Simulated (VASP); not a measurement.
# PbSe: convergence, settings of on-the-fly training

PbSe, Fm-3m (no. 225), 16 atoms in the cell. PBE, machine-learned force field (on-the-fly training and refit); PAW potentials Pb, Se (PBE set). VASP 6.6.1.

Wanted: force error on fresh DFT frames within 15 %.

Atoms in the training cell: 16; Temperature the field is meant for (K): 300; Ensemble of the training: NpT, Langevin, temperature ramp.

The series start from NSW: 2000; Rule for the threshold: ML_ICRITERIA=1; ML_MCONF_NEW: 5. Each series keeps the choices made before it, and each single choice may use up half of a tolerance. Times cover all steps of a run.

## NSW

| NSW | Force error on fresh DFT frames (meV/Å) |
|---|---|
| 250 | 13.6 |
| 500 | 11.61 |
| 1000 | 10.68 |
| 2000 | 10.28 |
| 4000 (reference) | 9.487 |

Chosen: 4000; the next looser run is off by more than half of the tolerance, so convergence isn't shown beyond this value.

## Rule for the threshold

| Rule for the threshold | Force error on fresh DFT frames (meV/Å) |
|---|---|
| ML_ICRITERIA=1 | 9.487 |
| ML_ICRITERIA=2 ML_CX=0.2 | 9.379 |
| ML_ICRITERIA=0 ML_CTIFOR=0.02 | 11.83 |
| ML_ICRITERIA=0 ML_CTIFOR=0.05 | 22.01 |
| ML_CALGO=1 | 28.22 |

Chosen: ML_ICRITERIA=1.

## ML_MCONF_NEW

| ML_MCONF_NEW | Force error on fresh DFT frames (meV/Å) |
|---|---|
| 5 | 9.487 |
| 1 | 9.411 |
| 3 | 9.397 |

Chosen: 5.

A joint check of all choices isn't shown.

## The input

INCAR.step1:
```
SYSTEM = PbSe
PREC = Normal
ENCUT = 280
EDIFF = 1E-6
ISMEAR = 0
SIGMA = 0.2
ALGO = Normal
LREAL = Auto
LASPH = .True.
NELM = 80
NELMIN = 4
LWAVE = .False.
LCHARG = .False.
GGA = PE
KPAR = 8
IBRION = 0
NSW = 4000
POTIM = 3
TEBEG = 90
TEEND = 390
ISYM = 0
MDALGO = 3
LANGEVIN_GAMMA = 10 10
ISIF = 3
RANDOM_SEED = 99 0 0
LANGEVIN_GAMMA_L = 5
PMASS = 100
ML_LMLFF = .True.
ML_MODE = train
NWRITE = 0
ML_MCONF = 600
ML_MB = 1200
ML_ICRITERIA = 1
ML_MCONF_NEW = 5
```

INCAR.step2:
```
SYSTEM = PbSe
ML_LMLFF = .True.
ML_MODE = refit
LWAVE = .False.
LCHARG = .False.
```

INCAR.step3:
```
SYSTEM = PbSe
ML_LMLFF = .True.
ML_MODE = run
LWAVE = .False.
LCHARG = .False.
IBRION = 11
ISIF = 2
NSW = 14
ISYM = 0
ML_IERR = 1
ML_OUTPUT_MODE = 1
```

KPOINTS.step1:
```
k-points
0
Gamma
  3 3 3
```

KPOINTS.step2:
```
k-points
0
Gamma
  1 1 1
```

POSCAR.step1:
```
PbSe
1.0
    0.000000000000      6.121300000000      6.121300000000
    6.121300000000      0.000000000000      6.121300000000
    6.121300000000      6.121300000000      0.000000000000
Pb Se
8 8
Direct
   -0.003777575968      0.001343175216     -0.009203578319
    0.004044766767     -0.002969442251      0.507090578984
    0.002531877555      0.504807208300     -0.010224168624
   -0.012719567401      0.500630677812      0.515393203157
    0.513532256555     -0.011543635440      0.002150873718
    0.502377988382     -0.013779742651      0.496801634971
    0.497196521486      0.495811695347     -0.001979876231
    0.494090001959      0.500132487466      0.505291639471
    0.244007126472      0.239888222182      0.264126982038
    0.245603029808      0.252699730473      0.744783842039
    0.256235064773      0.743393585275      0.243967739149
    0.244414034186      0.751702571792      0.745314358426
    0.749808402895      0.252394910772      0.236908058515
    0.764684300859      0.242339576316      0.746786753667
    0.755725396244      0.733475754222      0.246941967251
    0.740306691312      0.740203039090      0.760120982476
```

POSCAR.step2:
```
PbSe
1.0
    0.0000000000      6.1213000000      6.1213000000
    6.1213000000      0.0000000000      6.1213000000
    6.1213000000      6.1213000000      0.0000000000
Pb Se
8 8
Direct
    0.0000000000      0.0000000000      0.0000000000
    0.0000000000      0.0000000000      0.5000000000
    0.0000000000      0.5000000000      0.0000000000
    0.0000000000      0.5000000000      0.5000000000
    0.5000000000      0.0000000000      0.0000000000
    0.5000000000      0.0000000000      0.5000000000
    0.5000000000      0.5000000000      0.0000000000
    0.5000000000      0.5000000000      0.5000000000
    0.2500000000      0.2500000000      0.2500000000
    0.2500000000      0.2500000000      0.7500000000
    0.2500000000      0.7500000000      0.2500000000
    0.2500000000      0.7500000000      0.7500000000
    0.7500000000      0.2500000000      0.2500000000
    0.7500000000      0.2500000000      0.7500000000
    0.7500000000      0.7500000000      0.2500000000
    0.7500000000      0.7500000000      0.7500000000
```

POSCAR.step3:
```
PbSe
1.0
    0.000000000000      6.256534000000      6.256534000000
    6.256534000000      0.000000000000      6.256534000000
    6.256534000000      6.256534000000      0.000000000000
Pb Se
8 8
Direct
    0.020433720000     -0.005630860000     -0.011393230000
    0.032651540000     -0.030822840000      0.484061780000
   -0.037209510000      0.488731190000      0.000202590000
    0.000277190000      0.491388350000      0.504873120000
    0.505808050000      0.011166110000      0.002932050000
    0.491325220000     -0.024644280000      0.508969930000
    0.491278810000      0.494487140000      0.001383940000
    0.498069290000      0.498690340000      0.485144270000
    0.236094030000      0.237163760000      0.250680860000
    0.254623130000      0.234021040000      0.737083600000
    0.257220450000      0.769346260000      0.202374260000
    0.253563990000      0.733798560000      0.726086240000
    0.755387890000      0.222906660000      0.228574570000
    0.767584060000      0.255705930000      0.711381800000
    0.722415550000      0.729557720000      0.249463930000
    0.739366940000      0.743208740000      0.757107190000
```

POSCAR.test:
```
 -0.011210470000    0.010103360000   -0.029058140000
 -0.029494460000    0.005273450000    0.477760070000
 -0.020507980000    0.498205080000    0.002195830000
 -0.003223460000    0.520159070000    0.463375040000
  0.515237880000    0.011381370000   -0.028169960000
  0.459432640000    0.000085200000    0.509292560000
  0.474009840000    0.493915390000    0.003319700000
  0.465221470000    0.516983610000    0.485960280000
  0.231783120000    0.269553340000    0.222858650000
  0.228190720000    0.280518340000    0.735416540000
  0.238991810000    0.794013730000    0.217792610000
  0.216698610000    0.763489640000    0.747835040000
  0.735306130000    0.270094310000    0.244971740000
  0.764877720000    0.282584100000    0.712284840000
  0.707478480000    0.770882260000    0.234559510000
  0.738263230000    0.758054870000    0.731888240000

 -0.037971670000    0.013533310000   -0.021863210000
 -0.024328740000    0.015872150000    0.486604140000
 -0.049575880000    0.512160850000   -0.023682570000
 -0.027692480000    0.514480790000    0.486406340000
  0.438442890000   -0.001534500000   -0.010360590000
  0.461976740000    0.015933750000    0.478509530000
  0.457023640000    0.528609540000   -0.026847450000
  0.473841550000    0.498557150000    0.499368630000
  0.204398690000    0.250548490000    0.224873050000
  0.215798290000    0.270119740000    0.708292290000
  0.212485200000    0.769147070000    0.213811880000
  0.209778190000    0.751204420000    0.750068980000
  0.713470610000    0.256063260000    0.235107440000
  0.710512630000    0.284952190000    0.717440180000
  0.716754840000    0.769101380000    0.248285570000
  0.725611450000    0.757517890000    0.721174540000

 -0.049980240000    0.015049600000   -0.006959360000
 -0.053627030000    0.028932020000    0.486039910000
 -0.048569430000    0.508254030000    0.006882000000
 -0.056746000000    0.502444820000    0.531747140000
  0.443410300000   -0.017592180000    0.025760560000
  0.465298510000   -0.000025020000    0.496693040000
  0.421537340000    0.538711800000    0.005414630000
  0.443212690000    0.506597930000    0.507567460000
  0.189260490000    0.265336430000    0.251706750000
  0.184484740000    0.247870280000    0.761141290000
  0.161126130000    0.759501020000    0.287520140000
  0.218447760000    0.769949000000    0.731638170000
  0.730938370000    0.271399450000    0.211485130000
  0.669210170000    0.259877020000    0.759472180000
  0.684629250000    0.749442340000    0.247536380000
  0.685829580000    0.754038210000    0.753324010000

 -0.047476270000    0.001896960000    0.002637040000
 -0.027746270000   -0.029636580000    0.486378510000
 -0.018796690000    0.468795610000   -0.022529540000
 -0.051608120000    0.490120460000    0.512234290000
  0.467051250000   -0.001443390000    0.001505510000
  0.462088520000   -0.013735800000    0.490204830000
  0.445121880000    0.494241620000   -0.004546680000
  0.460204310000    0.504184700000    0.515995810000
  0.188509720000    0.227261800000    0.264210030000
  0.188668330000    0.247628020000    0.722764960000
  0.176362310000    0.712045870000    0.274436160000
  0.184603470000    0.756527560000    0.748466620000
  0.681228330000    0.263049670000    0.239108110000
  0.704124760000    0.217066180000    0.753316530000
  0.679110400000    0.733131900000    0.242110310000
  0.694303970000    0.725057640000    0.762405570000

 -0.044479810000    0.003755420000   -0.020552760000
 -0.030225310000   -0.034661350000    0.483478000000
 -0.034643230000    0.484567770000   -0.002922590000
 -0.028951800000    0.444811270000    0.504685340000
  0.463055280000   -0.018191320000   -0.001817170000
  0.452188470000    0.013698070000    0.489106270000
  0.493291440000    0.460634040000    0.000011130000
  0.464041090000    0.520772360000    0.502041500000
  0.222703530000    0.220270310000    0.251101510000
  0.250765190000    0.262153550000    0.738287470000
  0.228064340000    0.737832700000    0.237129910000
  0.222519990000    0.761864080000    0.735078780000
  0.719595720000    0.226489140000    0.270989480000
  0.725189970000    0.243209060000    0.739947590000
  0.754201980000    0.730785110000    0.247571030000
  0.729266800000    0.724079930000    0.740854470000

 -0.038671470000   -0.016176750000    0.038888280000
  0.005124210000   -0.058262870000    0.512476390000
 -0.029459590000    0.467088510000    0.008647130000
 -0.012242160000    0.444466970000    0.503628760000
  0.489628940000   -0.038860980000    0.014656860000
  0.466672560000   -0.021743660000    0.512348600000
  0.493234780000    0.434801190000    0.016417560000
  0.479519990000    0.465327880000    0.522462630000
  0.226221330000    0.207216130000    0.256972720000
  0.217984910000    0.209437560000    0.762886590000
  0.235944400000    0.730803400000    0.256464870000
  0.236301370000    0.720637400000    0.757761200000
  0.714590730000    0.227115460000    0.263728680000
  0.740364860000    0.221236080000    0.737349940000
  0.722177350000    0.731785610000    0.254915680000
  0.720567780000    0.705811310000    0.777993010000

 -0.044435910000   -0.022132050000    0.042345460000
 -0.011750130000   -0.026287370000    0.527078080000
  0.003879350000    0.434538090000    0.011897430000
 -0.019807260000    0.445845750000    0.512478160000
  0.454479900000   -0.029092840000   -0.002034270000
  0.492736010000   -0.034243570000    0.503198300000
  0.482279040000    0.507301900000    0.011726650000
  0.491285350000    0.489439550000    0.514725080000
  0.229396870000    0.199892260000    0.235681980000
  0.196945010000    0.221739070000    0.751202840000
  0.224164460000    0.726158860000    0.260505950000
  0.247024230000    0.713349760000    0.749011490000
  0.718935670000    0.216989170000    0.264945710000
  0.724130190000    0.242376780000    0.768291780000
  0.723404600000    0.735732540000    0.232160390000
  0.744852070000    0.718605970000    0.739433790000

 -0.054804940000   -0.026636260000    0.005959730000
 [... further structures ...]
```

Commands (each step's output is kept before the next begins):
```
cat potpaw_PBE.64/Pb/POTCAR potpaw_PBE.64/Se/POTCAR > POTCAR
# POSCAR: the crystal's sites, moved at random by about 0.06 A along each axis
cp INCAR.step1 INCAR
cp KPOINTS.step1 KPOINTS
cp POSCAR.step1 POSCAR
mpirun -np 8 vasp_std > vasp.out
cp ML_ABN ML_AB
cp INCAR.step2 INCAR
cp KPOINTS.step2 KPOINTS
cp POSCAR.step2 POSCAR
mpirun -np 8 vasp_gam > vasp.out
cp ML_FFN ML_FF
# POSCAR.test: 13 further structures after the one in POSCAR, taken evenly from XDATCAR of a force-field run
cp INCAR.step3 INCAR
cp POSCAR.step3 POSCAR
mpirun -np 8 vasp_gam < POSCAR.test > vasp.out
```

Limits: The test rests on 14 frames at one temperature; the test cell has the volume that a training at zero pressure met near that temperature, so trainings at fixed volume, where shown, are tested outside theirs.

The chosen input took VASP 6.6.1 1827 s on 8 cores (Intel Xeon 6975P-C (Granite Rapids)), a shared host.

## An input that fails: error output thinned in training

What the run shows: ERROR: ML_ESTBLOCK=1 must be set for ML_MODE/=run.

Changes against the starting input:
```
+ ML_IERR = 20
```
